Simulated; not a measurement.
Structure search for BaF2

The calculation used DFT PBE, scalar-relativistic, plane waves, PAW. Settings: cutoff 420 eV, Γ-centred meshes spaced at most about 0.3 Å⁻¹ (2π included), Gaussian smearing. No spin polarisation.

The zero of energy is the elements' standard structures at the same level (F₂ as a molecule); no fitted shifts are applied.

All energies are static (0 K, no zero-point motion). Only the structures computed here compete, so a lower one can exist. Kohn–Sham gaps at this level usually fall short of measured ones.

Invented guesses and database cells were relaxed alike, and ends that match in structure were merged. ΔE counts from the first row. Coordination counts F atoms around Ba (those within 1.25 times the shortest such distance or 1.15 times the sum of covalent radii; a plus sign parts nearer from farther groups). The ends were matched against large subsets of the Crystallography Open Database and the Materials Project, so a missing match doesn't prove that a structure is unreported.

| # | reached from | type and space group | atoms | Å³/atom | coordination | ΔE (meV/atom) | gap on mesh (eV) | in databases | checks |
| --- | --- | --- | --- | --- | --- | --- | --- | --- | --- |
| 1 | a cell as deposited in COD | fluorite, Fm-3m (No. 225) | 3 | 20.3 | Ba 8 | 0 | 6.75 | COD | no imaginary mode on a 2×2×2 q mesh |
| 2 | a Materials Project cell | Pnma (No. 62) | 12 | 18.6 | Ba 7+2 | 41 | 6.96 | Materials Project | - |
| 3 | Cu2Sb type (P4/nmm) | P4/nmm (No. 129) | 6 | 18.8 | Ba 5+4 | 76 | 6.51 | no match | - |
| 4 | a Materials Project cell | P6_3/mmc (No. 194) | 6 | 17.7 | Ba 3+8 | 137 | 6.04 | Materials Project | - |
| 5 | AlB2 type (P6/mmm) | P6/mmm (No. 191) | 3 | 16.8 | Ba 12 | 536 | 3.49 | no match | - |

The lowest: Space group Fm-3m (No. 225), cubic, a = 6.245 Å. Ba has 8 F at 2.70 Å; F has 4 Ba at 2.70 Å and 6 F at 3.12 Å. Its energy over the elements is −3.894 eV/atom. It is a structure that the Crystallography Open Database (COD) lists.

```yaml
crystal:
  lattice:
    - [0.00000, 3.12239, 3.12239]
    - [3.12239, 0.00000, 3.12239]
    - [3.12239, 3.12239, 0.00000]
  atoms:
    - { symbol: Ba, position: [0.00000, 0.00000, 0.00000] }
    - { symbol: F, position: [0.25000, 0.25000, 0.25000] }
    - { symbol: F, position: [0.75000, 0.75000, 0.75000] }
```

The second: Space group Pnma (No. 62), orthorhombic, a = 6.790 Å, b = 4.108 Å, c = 7.988 Å. Ba is surrounded by 7 F at 2.63–2.80 Å and 2 F at 3.14 Å; around F on its first site lie 3 Ba at 2.68–2.80 Å, 2 Ba at 3.14 Å and 8 F at 3.14–3.37 Å; F on its second site is surrounded by 4 Ba at 2.63–2.67 Å and 8 F at 3.04–3.37 Å. Counting F atoms around Ba, the first has Ba 8 and the second has Ba 7+2. Cells relaxed within their symmetry can be saddle points. Some candidate types were left out of the draw beforehand, so a known form may be missing.
